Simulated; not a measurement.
Write a Python script for the DFT code, driven from Python that makes a supercell folding check of Pd3Au, space group Pm-3m. Level of theory (first run): LDA, PAW, cutoff 420 eV, 4×4×4 k-points, Fermi-Dirac smearing of 0.05 eV.

The script reads `POSCAR`:
```text
Pd3Au
1.0
   3.96767809    0.00000000    0.00000000
   0.00000000    3.96767809    0.00000000
   0.00000000    0.00000000    3.96767809
Pd Au
3 1
Direct
   0.50000000    0.50000000    0.00000000
   0.50000000    0.00000000    0.50000000
   0.00000000    0.50000000    0.50000000
   0.00000000    0.00000000    0.00000000
```

`fold_pd3au.py`:
```python
import warnings

import dft as az
from ase.io import read


def main() -> None:
    warnings.simplefilter('ignore', az.DeckWarning)

    atoms = read('POSCAR', format='vasp')
    system = az.Crystal.from_ase(atoms)

    mesh = (4, 4, 4)
    rows = []
    for repeats in [(1, 1, 1), (1, 1, 2)]:
        model = system.supercell(*repeats).calculation()
        model = model.pseudopotentials('paw')
        model = model.basis(420).occupations('Fermi-Dirac', width=0.05)
        model = model.functional('LDA')
        model = model.kpoints(*(k // n for k, n in zip(mesh, repeats)))
        rep = model.run(threads=1, backend='cpu').report
        n = len(rep['lattice']['sites'])
        rows.append((repeats, n, rep['free_energy_ev'] / n, rep['fermi_energy_ev'], rep['n_kpoints'], rep['n_symmetry_ops']))
    print('       repeats           atoms       F/atom eV  Fermi level eV        k-points  symmetry operations')
    for row in rows:
        print(f'{str(row[0]):>14s}  {row[1]:14d}  {row[2]:14.5f}  {row[3]:14.4f}  {row[4]:14d}  {row[5]:19d}')


if __name__ == '__main__':
    main()
```

Output of `python fold_pd3au.py`:
```text
       repeats           atoms       F/atom eV  Fermi level eV        k-points  symmetry operations
     (1, 1, 1)               4     -8349.65679         18.9456              10                   48
     (1, 1, 2)               8     -8349.65679         18.9456              12                   32
```

Caveats:
- Absolute energies stand on the zero of these potentials, so only differences at equal settings mean something.
- The mesh is modest for a metal, so energies can be off by several to tens of meV an atom and pressures by half a GPa or more; differences at equal mesh fare better.
- Spin-orbit coupling, which matters for elements this heavy, is left out.
- The structure comes from a database of computed cells and needn't be a stable or known phase.
- The count of operations in a supercell holds its pure translations too, and an uneven repeat can lower the point group.
- It ran for 7.7 s on 1 thread of Arm Neoverse V1, with other jobs on the host, peak memory 0.52 GiB.

(Lines on the test bed's own set-up are left out of the output.)
